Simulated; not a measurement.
# ScB2: further runs on the relaxed cell

An exercise on one series of results from a longer session: the logs are not shown, and one member is left open.

Computed with an electronic-structure code (DFT PBEsol, scalar-relativistic, plane waves, PAW, unless a step's input says otherwise).

1 further run of the same task is left out (set aside as unsound or not needed).

## Starting point

Symmetry: P6/mmm, No. 191, hexagonal system. Conventional cell: a = 3.126 Å, b = 3.126 Å, c = 3.484 Å, α = 90.00°, β = 90.00°, γ = 120.00°. Around Sc (site symmetry 6/mmm) lie 12 B at 2.51 Å. Around B (site symmetry -6m2) lie 3 B at 1.80 Å and 6 Sc at 2.51 Å.

As a file:

```cif
data_structure
_symmetry_space_group_name_H-M 'P 1'
_symmetry_Int_Tables_number 1
_cell_length_a 3.1260
_cell_length_b 3.1260
_cell_length_c 3.4837
_cell_angle_alpha 90.000
_cell_angle_beta 90.000
_cell_angle_gamma 120.000
_cell_volume 29.48
loop_
_atom_site_label
_atom_site_type_symbol
_atom_site_fract_x
_atom_site_fract_y
_atom_site_fract_z
_atom_site_occupancy
Sc1 Sc 0.00000 0.00000 0.00000 1
B1 B 0.33333 0.66667 0.50000 1
B2 B 0.66667 0.33333 0.50000 1
```

This cell was relaxed beforehand with the same method: volume 9.83 Å³/atom, gap on the mesh none (metal).

The first run:

File input.yaml:

```yaml
crystal:
  lattice:
    - [3.1260188942, 0.0, 0.0]
    - [-1.5630094471, 2.7072117751, 0.0]
    - [0.0, 0.0, 3.4836894607]
  atoms:
    - { symbol: Sc, position: [0.0, 0.0, 0.0] }
    - { symbol: B, position: [0.3333333333, 0.6666666667, 0.5] }
    - { symbol: B, position: [0.6666666667, 0.3333333333, 0.5] }
basis:
  ecutwfc: 420
kpoints:
  mp_grid: { grid: [18, 18, 12] }
  band_path:
    path:
      - [[0.0, 0.0, 0.0], [0.5, 0.0, 0.0], [0.33333333, 0.33333333, 0.0], [0.0, 0.0, 0.0], [0.0, 0.0, 0.5], [0.5, 0.0, 0.5], [0.33333333, 0.33333333, 0.5], [0.0, 0.0, 0.5]]
      - [[0.5, 0.0, 0.5], [0.5, 0.0, 0.0]]
      - [[0.33333333, 0.33333333, 0.5], [0.33333333, 0.33333333, 0.0]]
    npoints: 14
hamiltonian:
  xc: pbesol
scf:
  occupations: { method: gaussian, width: 0.1 }
  n_extra_bands: 7
output:
  forces: true
  stress: true
  eigenvalues: true
  populations: true
  dos: { projected: true, de: 0.02, nscf_kmesh: { grid: [27, 27, 18] } }
  bader: true
```

Run with:

```console
> dft run input.yaml --threads 1 --pin off --max-ram 2560MiB --backend cpu --events-out ev --progress --plain --runs-dir out
```

Steps of the session up to this table: Bands, states and charges; Volume × 0.97; Point at V/V0 = 1.03; The cell scaled to 0.94 of its volume; Point at V/V0 = 1.06.

One table of the session follows, with a row left open; its other results are not shown here.

It belongs to the step «Energy against volume». 

```
volume (Å³/atom)  energy above the lowest point (meV/atom)  pressure (GPa)
           9.238                                      24.2           13.86
           9.532                                         ?               ?
           9.827                                       0.0            0.00
          10.122                                       5.3           -5.56
          10.417                                      20.1          -10.37
```

Q: Estimate the row for volume (Å³/atom) = 9.532 from the others.

Worked estimate for «energy above the lowest point (meV/atom)». A straight line through the neighbours (9.238, 24.2) and (9.827, 0.0) gives 24.2 + (0.0 − 24.2) × (9.532 − 9.238) / (9.827 − 9.238) = 12.1; a parabola fitted to 3 rows on both sides gives 6.3.

**Answer.** energy above the lowest point (meV/atom): 5.7; pressure (GPa): 6.43. In «energy above the lowest point (meV/atom)» the line misses by +6.4 and the parabola by +0.6.

Wall-clock times with 3 atoms in the input, where recorded: PBEsol fixed-volume relaxation (4 runs), 48 to 56 s each; PBEsol single point, 75 s; PBEsol cell relaxation, 96 s. They ran on one thread of AMD EPYC 7571. The times give a sense of scale, and aren't a controlled comparison. The hosts were shared, so the times are rough. The program was a development build.
